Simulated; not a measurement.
TiO2 with arsenic replacing O, one structure, two calculations

Cell: a supercell of TiO2 (anatase type, I4_1/amd) built from a COD entry, with the ions relaxed around the defect (PBE).

```cif
data_Ti16AsO31
_symmetry_space_group_name_H-M 'Imm2'
_symmetry_Int_Tables_number 44
_cell_length_a 7.5684
_cell_length_b 7.5684
_cell_length_c 19.0292
_cell_angle_alpha 90.000
_cell_angle_beta 90.000
_cell_angle_gamma 90.000
loop_
_atom_site_label
_atom_site_type_symbol
_atom_site_symmetry_multiplicity
_atom_site_Wyckoff_symbol
_atom_site_fract_x
_atom_site_fract_y
_atom_site_fract_z
Ti1 Ti 2 a 0.0000 0.0000 0.0003
Ti2 Ti 8 e 0.7532 0.2448 0.7519
Ti4 Ti 2 b 0.0000 0.5000 0.9991
Ti6 Ti 2 b 0.5000 0.0000 0.9894
Ti7 Ti 2 a 0.0000 0.0000 0.4986
Ti9 Ti 4 c 0.7093 0.0000 0.1350
Ti10 Ti 4 d 0.5000 0.2546 0.8723
Ti12 Ti 4 c 0.7475 0.5000 0.1253
Ti13 Ti 4 d 0.5000 0.7472 0.3765
As As 2 a 0.0000 0.0000 0.1263
O18 O 8 e 0.7503 0.2530 0.8546
O20 O 2 b 0.0000 0.5000 0.1052
O22 O 2 b 0.5000 0.0000 0.0892
O23 O 2 a 0.0000 0.0000 0.6012
O25 O 4 c 0.7075 0.0000 0.2350
O26 O 4 d 0.5000 0.2540 0.9748
O28 O 4 c 0.7788 0.5000 0.2316
O29 O 4 d 0.5000 0.7538 0.4781
O33 O 4 c 0.7473 0.0000 0.0111
O34 O 4 d 0.5000 0.2726 0.7682
O36 O 4 c 0.7505 0.5000 0.0211
O37 O 4 d 0.5000 0.7185 0.2720
O41 O 2 a 0.0000 0.0000 0.3928
O42 O 8 e 0.7179 0.2564 0.1494
O44 O 2 b 0.0000 0.5000 0.3863
O46 O 2 b 0.5000 0.0000 0.3938
O47 O 2 a 0.0000 0.0000 0.8925
```

One atom of each set is listed; the run and its k-mesh use a cell of 48 atoms with edges of 10.92, 10.92, 10.92 Å.

First run. Method: Kohn–Sham DFT, PBE, plane waves and PAW, scalar-relativistic, 420 eV cutoff, Γ-centred 4×4×4 k-points, Fermi–Dirac smearing 0.01 eV, cell charge -1.

| site | V_zz (10²¹ V/m²) | η |
| --- | --- | --- |
| Ti1 | -4.39 | 0.38 |
| Ti4 | 2.84 | 0.86 |
| Ti6 | -2.13 | 0.69 |
| Ti9 | -8.35 | 0.72 |
| As | 19.59 | 0.23 |
| O22 | -0.53 | 0.83 |
| O23 | -2.41 | 0.88 |
| O25 | 2.43 | 0.50 |
| O29 | 1.80 | 0.41 |
| O33 | -1.53 | 0.78 |
| O37 | 2.02 | 0.33 |
| O42 | 1.99 | 0.56 |
| O46 | -1.34 | 0.45 |
| O47 | 1.72 | 0.61 |

Second run. The same atoms and settings, except that the functional is r2SCAN and the cutoff is 500 eV.

(1) What does the second run give?

## Answers

(1) 

```json
{"site": "Ti1", "V_zz": "-4.39", "η": "0.39", "change of V_zz": "0.00"}
{"site": "Ti4", "V_zz": "2.87", "η": "0.87", "change of V_zz": "+0.03"}
{"site": "Ti6", "V_zz": "-2.10", "η": "0.66", "change of V_zz": "+0.03"}
{"site": "Ti9", "V_zz": "-8.26", "η": "0.76", "change of V_zz": "+0.09"}
{"site": "As", "V_zz": "17.93", "η": "0.17", "change of V_zz": "-1.66"}
{"site": "O22", "V_zz": "0.44", "η": "0.79", "change of V_zz": "–"}
{"site": "O23", "V_zz": "-2.70", "η": "0.73", "change of V_zz": "-0.29"}
{"site": "O25", "V_zz": "2.46", "η": "0.59", "change of V_zz": "+0.03"}
{"site": "O29", "V_zz": "1.82", "η": "0.56", "change of V_zz": "+0.02"}
{"site": "O33", "V_zz": "-1.71", "η": "0.83", "change of V_zz": "-0.18"}
{"site": "O37", "V_zz": "2.18", "η": "0.41", "change of V_zz": "+0.16"}
{"site": "O42", "V_zz": "2.05", "η": "0.68", "change of V_zz": "+0.06"}
{"site": "O46", "V_zz": "-1.55", "η": "0.34", "change of V_zz": "-0.21"}
{"site": "O47", "V_zz": "1.97", "η": "0.52", "change of V_zz": "+0.25"}
```

The largest change of V_zz along a kept axis is on As, from 19.59 to 17.93. In per cent, |V_zz| changes by -2 to +1 on Ti, -8 on As, +1 to +15 on O (all sites that start above 0.5, bar those whose gradient vanishes or changes sign or whose main axis turns by over 40°). Where |V_zz| stays above 0.1 and the axes keep their order, η moves most on O29, from 0.41 to 0.56. On O22 the largest principal value lies along another axis in the second run, so the two V_zz can't be compared directly. The table leaves out 13 of the 27 sites, with |V_zz| up to 2.81; their tensors move by 0.21 at most along any direction. The statements above cover all sites.

The defect repeats with the cell of 48 atoms, so it feels its images: sites between two images don't show the values beside a lone defect, and zeros or small values of η there can come from the images' arrangement. O and Ti carry a gradient in the pure host already, so the values there aren't the defect's effect alone. The relaxation keeps the site symmetry mm2 of the start, so the impurity can move only along its axis; a start off the site could end lower. A uniform background compensates the cell's charge.
For the first run: With a gap of 0.2 eV on this mesh, small gradients can still move by 0.1 × 10²¹ V/m² or more as the k-mesh gets denser. The cell keeps the host's lattice, where the PBE pressure is 9 GPa (in a charged cell this depends on the convention for the mean potential).
For the second run: With a gap of 0.4 eV on this mesh, small gradients can still move by 0.1 × 10²¹ V/m² or more as the k-mesh gets denser.

Of two timed runs behind this (inputs of 48 atoms), the shorter took 63 s of wall time and the longer 3.1 min, on 4 threads of AMD EPYC 9R45 (Zen 5). Launch command: `dft run input.yaml --threads 4 --pin off --max-ram 8192MiB --backend cpu --events-out ev --progress --plain --runs-dir out`. The machines were shared, and the program was a development build.
